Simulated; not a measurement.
## A run on KY3F10

```yaml
crystal:
  lattice:
    - [0.0, 5.77195, 5.77195]
    - [5.77195, 0.0, 5.77195]
    - [5.77195, 5.77195, 0.0]
  atoms:
    - { symbol: K, position: [0.75, 0.75, 0.75] }
    - { symbol: K, position: [0.25, 0.25, 0.25] }
    - { symbol: "Y", position: [0.24082, 0.75918, 0.75918] }
    - { symbol: "Y", position: [0.75918, 0.24082, 0.75918] }
    - { symbol: "Y", position: [0.75918, 0.24082, 0.24082] }
    - { symbol: "Y", position: [0.24082, 0.75918, 0.24082] }
    - { symbol: "Y", position: [0.75918, 0.75918, 0.24082] }
    - { symbol: "Y", position: [0.24082, 0.24082, 0.75918] }
    - { symbol: F, position: [0.8879, 0.8879, 0.8879] }
    - { symbol: F, position: [0.6637, 0.1121, 0.1121] }
    - { symbol: F, position: [0.8879, 0.8879, 0.3363] }
    - { symbol: F, position: [0.1121, 0.6637, 0.1121] }
    - { symbol: F, position: [0.3363, 0.8879, 0.8879] }
    - { symbol: F, position: [0.1121, 0.1121, 0.1121] }
    - { symbol: F, position: [0.8879, 0.3363, 0.8879] }
    - { symbol: F, position: [0.1121, 0.1121, 0.6637] }
    - { symbol: F, position: [0.8318, 0.5, 0.5] }
    - { symbol: F, position: [0.8318, 0.5, 0.1682] }
    - { symbol: F, position: [0.5, 0.8318, 0.1682] }
    - { symbol: F, position: [0.5, 0.8318, 0.5] }
    - { symbol: F, position: [0.1682, 0.5, 0.5] }
    - { symbol: F, position: [0.5, 0.1682, 0.5] }
    - { symbol: F, position: [0.5, 0.1682, 0.8318] }
    - { symbol: F, position: [0.1682, 0.5, 0.8318] }
    - { symbol: F, position: [0.1682, 0.8318, 0.5] }
    - { symbol: F, position: [0.5, 0.5, 0.8318] }
    - { symbol: F, position: [0.5, 0.5, 0.1682] }
    - { symbol: F, position: [0.8318, 0.1682, 0.5] }
kpoints:
  mp_grid: { grid: [4, 4, 4] }
scf:
  occupations: { method: fermi_dirac, width: 0.02 }
  mixing: { preconditioner: ldos }
hamiltonian:
  xc: pbe
  pseudopotentials: { kind: nc, accuracy: standard }
output:
  forces: true
  stress: true
  populations: true
  efg: { quadrupole_moments_barn: { K: 0.0603 }, contact_densities: true }
```

```sh
dft run input.yaml --threads 1 --pin off --max-ram 3072MiB --backend cpu --events-out ev --progress --plain --runs-dir out
```

(1) Does this calculation finish, and if not, why?

Answers

(1) The input was rejected before any iteration. The program says:

```
Error: output.efg without hamiltonian.pseudopotentials.kind: paw|paw_fr|all_electron or hamiltonian.pseudopotentials.kind: all_electron — the all-electron EFG reconstruction needs the PAW one-centre densities; drop the efg request, or set kind: paw (paw_fr under spin-orbit coupling) (under a functional that reads the kinetic-energy density, kind: paw is refused in some combinations and carries risks of its own in the rest: see hamiltonian.xc for the refusals and hamiltonian.pseudopotentials.kind for the risks, both in the input reference; kind: paw is refused beside gw.static_remainder)
```

Against a sound input the change was `scf.mixing.preconditioner`: not typed → ldos; `hamiltonian.pseudopotentials`: {kind: paw} → {kind: nc, accuracy: standard}. The message points to `hamiltonian.pseudopotentials`.

With the sound settings the run converges and gives V_zz (10²¹ V/m²) Y 4.12 (η 0.00), F9 -2.23 (η 0.00), F17 5.12 (η 0.31), and under 0.004 at the other sites; a site carries the number of its first atom in the input. Without spin–orbit coupling (the program notes it for Y) the gradients can shift by some per cent, and by up to a factor of two, as the program warns.
